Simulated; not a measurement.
Input of a run:

The input input.yaml:

```yaml
crystal:
  lattice:
    - [0.0, 3.251, 3.251]
    - [3.251, 0.0, 3.251]
    - [3.251, 3.251, 0.0]
  atoms:
    - { symbol: Au, position: [0.0, 0.0, 0.0] }
    - { symbol: In, position: [0.75, 0.75, 0.75] }
    - { symbol: In, position: [0.25, 0.25, 0.25] }
kpoints:
  mp_grid: { grid: [7, 7, 7] }
scf:
  occupations: { method: fermi_dirac, width: 0.05 }
hamiltonian:
  xc: pbesol
  pseudopotentials: { kind: all_electron, lapw: { basis_error: 0.002 } }
output:
  forces: true
  stress: true
relax:
  f_tol: 0.02
  max_steps: 60
  cell: { p_target: 30 }
```

Potentials or basis: all-electron LAPW, scalar-relativistic.

Run with:

```console
$ dft run input.yaml --threads 2 --pin off --max-ram 8192MiB --backend cpu --events-out ev --progress --plain --runs-dir out
```

Question: What does it give for the space group after relaxing (to 0.05 Å)?

Answer: Fm-3m (No. 225).

Question: Predict the relaxed volume.

Answer: 18.67 Å³/atom.

Question: Estimate the relaxed cell.

Answer: a = 4.295 Å, b = 4.295 Å, c = 4.295 Å, α = 60.00°, β = 60.00°, γ = 60.00°.

Final structure:
```
Au In
1.0
     0.00000    3.03679    3.03679
     3.03679    0.00000    3.03679
     3.03679    3.03679    0.00000
Au In
1 2
Direct
  0.00000 0.00000 0.00000
  0.75000 0.75000 0.75000
  0.25000 0.25000 0.25000
```

Caveat: the volume moved by over 15 %. Spin-orbit coupling is left out, which matters for the levels of Au.

Cost: the PBEsol cell relaxation behind this (3 atoms in its input) took 31 s of wall time on 2 threads of Arm Neoverse V2, with a peak memory of 0.4 GiB. The host was shared with other jobs. The program was a development build.
